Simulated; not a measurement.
Property card for Mg3As2

The calculation used an electronic-structure code, DFT PBE, scalar-relativistic, plane waves, PAW.

Cutoff 420 eV; k points 9×9×4 on the computed 5-atom cell (Γ-centred); Gaussian smearing, width 0.02 eV; no spin polarisation.

The structure is relaxed at this level of theory with its symmetry kept. Whether it is the stable form of this composition wasn't checked.

```
Mg As
1.0
     4.29568    0.00000    0.00000
    -2.14784    3.72016    0.00000
     0.00000    0.00000    6.76529
Mg As
3 2
Cartesian
  0.0000 0.0000 0.0000
  0.0000 2.4801 4.3392
  2.1478 1.2401 2.4261
  0.0000 2.4801 1.5610
  2.1478 1.2401 5.2043
```

(1) Formation energy from the elements' standard states (uncorrected)?

(2) Kohn–Sham band gap?

(3) Löwdin character of the top 1 eV of the valence band?

(4) Bader charges (e)?

## Answers

(1) -0.615 eV/atom.

(2) 0.86 eV.

(3) As 4p 94 %, unprojected 4 %.

(4) Mg (1 in the cell) 1.58, Mg (2 in the cell) 1.53, As (2 in the cell) -2.32.

Cost: 1 run of about 1.2 core-minutes, on Arm Neoverse V1 (shared hosts).